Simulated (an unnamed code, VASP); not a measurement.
MgTe2: VASP beside the unnamed code

```
Mg Te
1.0
     7.10426    0.00000    0.00000
     0.00000    7.10426    0.00000
     0.00000    0.00000    7.10426
Mg Te
4 8
Direct
  0.00000 0.00000 0.00000
  0.50000 0.00000 0.50000
  0.50000 0.50000 0.00000
  0.00000 0.50000 0.50000
  0.38670 0.38670 0.38670
  0.11330 0.61330 0.88670
  0.88670 0.11330 0.61330
  0.61330 0.88670 0.11330
  0.61330 0.61330 0.61330
  0.88670 0.38670 0.11330
  0.11330 0.88670 0.38670
  0.38670 0.11330 0.88670
```

The cell comes from a database or a generator and needn't be the stable form of this composition.

Alike in both runs: functional PBE; k mesh 4 × 4 × 4; occupations gaussian, width 0.02 eV; no spin polarisation.

The unnamed code relaxed the structure, and its values are those at the end. VASP's run is a single point on that final structure, the one shown.

|  | VASP | unnamed code |
| --- | --- | --- |
| version | VASP 6.6.1 | unnamed code |
| potentials or method | VASP PAW PBE potentials, release 64 (Mg, Te) | scalar-relativistic, plane waves, PAW |
| plane-wave cutoff (eV) | 520 | 420 |
| valence electrons in the cell | 56 | 168 |

```csv
,VASP,unnamed code,unnamed code less VASP
gap on the k mesh at the Fermi level (eV),1.13,1.13,-0.001
least direct gap on the mesh (eV),1.14,1.13,-0.001
pressure (GPa),0.0,0.1,+0.03
rms of the force components (eV/Å),0.009,0.002,-0.0077
```

The two sets of potentials don't hold the same shells in valence.

Caveats: spin-orbit coupling is left out, which moves the levels of the heavy elements. A hybrid or GW would open this gap; PBE tends to underestimate it. A k mesh can miss the band edges.

Time and hardware:

|  | VASP | unnamed code |
| --- | --- | --- |
| wall time | not given | 97 s |
| run on | 1 core | 1 thread |
| processor | Intel Xeon 6975P-C (Granite Rapids) | Arm Neoverse V1 |
| launch command | `mpirun -np 1 vasp_std > vasp.out` | `dft run input.yaml --threads 1 --pin off --max-ram 2560MiB --backend cpu --events-out ev --progress --plain --runs-dir out` |

Each run was timed once on a host shared with other jobs, which can slow it. The unnamed code's time covers its whole relaxation, of 4 steps. The unnamed code was a development build. These times show the scale of the cost.
